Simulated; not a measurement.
Ni2Ge:

```
Ge Ni
1.0
     3.97981    0.00000    0.00000
    -1.98991    3.44662    0.00000
     0.00000    0.00000    5.02388
Ge Ni
2 4
Direct
  0.33333 0.66667 0.25000
  0.66667 0.33333 0.75000
  0.00000 0.00000 0.50000
  0.00000 0.00000 0.00000
  0.33333 0.66667 0.75000
  0.66667 0.33333 0.25000
```

The cell comes from a database or a generator and needn't be the stable form of this composition.

| Item | Value |
| --- | --- |
| Program | unnamed code |
| Task | single point |
| Functional | PBE |
| Potentials or basis | built-in PAW |
| Cutoff | 420 eV (not typed: the program's choice for these potentials) |
| k mesh | 8 × 8 × 6 |
| Occupations | fermi-dirac, width 0.05 eV |
| Spin | collinear spin, ferromagnetic start |
| Starting moments | [0.0, 0.0, 1.0, 1.0, 1.0, 1.0] μB |

On this cell: pressure 7.6 GPa; largest force under 0.003 eV/Å; net moment 0.00 μB per cell; band gap on the k mesh none (metal or under the smearing width).

The same run follows on a disturbed copy (atoms moved at random, drawn with an rms of 0.05 Å):

```xyz
6
Lattice="3.9798 0.0000 0.0000 -1.9899 3.4466 0.0000 0.0000 0.0000 5.0239" Properties=species:S:1:pos:R:3 pbc="T T T"
Ge    0.0054    2.3053    1.2577
Ge    1.9757    1.1510    3.7527
Ni    0.0192   -0.0030    2.5448
Ni   -0.0201    0.0531    0.0152
Ni   -0.0069    2.2863    3.7875
Ni    1.9880    1.1264    1.2692
```

Problem. What changes?

Solution. The energy (extrapolated to zero smearing) moves by +3.4 meV/atom; pressure 7.8 GPa; largest force 0.425 eV/Å; net moment 0.00 μB per cell; band gap on the k mesh none (metal or under the smearing width).

Forces in eV/Å, atoms in the order of the input:
```
Ge  -0.085 -0.249  0.033
Ge   0.120 -0.070  0.127
Ni  -0.097 -0.081 -0.204
Ni   0.050 -0.276  0.084
Ni  -0.052  0.256 -0.013
Ni   0.065  0.419 -0.027
```

Stress tensor (GPa, compression positive):
```
 7.61 -0.42 -0.03
-0.42  8.32 -0.01
-0.03 -0.01  7.55
```

Caveats: the starting moments weren't kept.

Time and hardware: of two timed runs behind this (PBE single point; inputs of 6 atoms), the shorter needed 33 s of wall time and the longer 5.1 min, on 2 threads of Arm Neoverse N1. Launch command: `dft run input.yaml --threads 2 --pin off --max-ram 5120MiB --backend cpu --events-out ev --progress --plain --runs-dir out`. The hosts were shared with other jobs. The program was a development build.
